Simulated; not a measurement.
Runs of the program on NaVS2. It takes space group R-3m (No. 166, trigonal). The conventional cell has a = 3.599 Å, b = 3.599 Å, c = 19.383 Å, α = 90.00°, β = 90.00°, γ = 120.00°. V (site symmetry -3m) has 6 S at 2.47 Å as nearest neighbours. S (site symmetry 3m) is surrounded by 3 V at 2.47 Å and 3 Na at 2.81 Å. Na (site symmetry -3m) has 6 S at 2.81 Å as nearest neighbours. The cell comes from a database or a generator and needn't be the stable form of this composition.

| cell | target pressure (GPa) | gap on the mesh (eV) | pressure (GPa) | moment (μB) |
| --- | --- | --- | --- | --- |
| relaxed to 30 GPa | 30 | none | 30.0 | 1.98 |
| relaxed | 0 | 0.22 | 0.0 | 2.00 |
| relaxed to 5 GPa | 5 | (a) | 5.0 | 2.00 |
| relaxed to 10 GPa | 10 | none | 10.0 | 2.00 |
| relaxed to 2 GPa | 2 | 0.17 | 2.0 | 2.00 |
| relaxed to 20 GPa | 20 | none | 20.0 | 2.00 |

Alike in all rows: task relaxation of cell and atoms; level r2SCAN; potentials or basis built-in PAW; spin collinear, ferromagnetic start; k mesh 9 × 9 × 9; cutoff (eV) 500; smearing fermi-dirac 0.05 eV.

**Question.** Fill in the values left out.

**Answer.** (a) 0.10.

Caveats: the magnetic or orbital state may not be the lowest; the plane-wave basis is chosen anew once the cell has moved, so the energies of steps on either side of that aren't comparable; the PAW data sets come from PBE, with cores solved anew for the run's functional, which leaves a small shift of forces and pressure; odd divisions of the mesh miss points on the zone boundary, where band edges often lie, so the gap on the mesh can be too wide (some runs).

A k mesh can miss the band edges.

A gap of «none» marks a metal or a gap under the smearing width.

Run times: 6 timed runs behind this (r2SCAN cell relaxation; inputs of 4 atoms) took 40 s to 1.7 min of wall time each (median 79 s), on 2 threads of Intel Xeon Platinum 8488C (Sapphire Rapids). Launch command: `dft run input.yaml --threads 2 --pin off --max-ram 5632MiB --backend cpu --events-out ev --progress --plain --runs-dir out`. The hosts were shared, and the program was a development build.
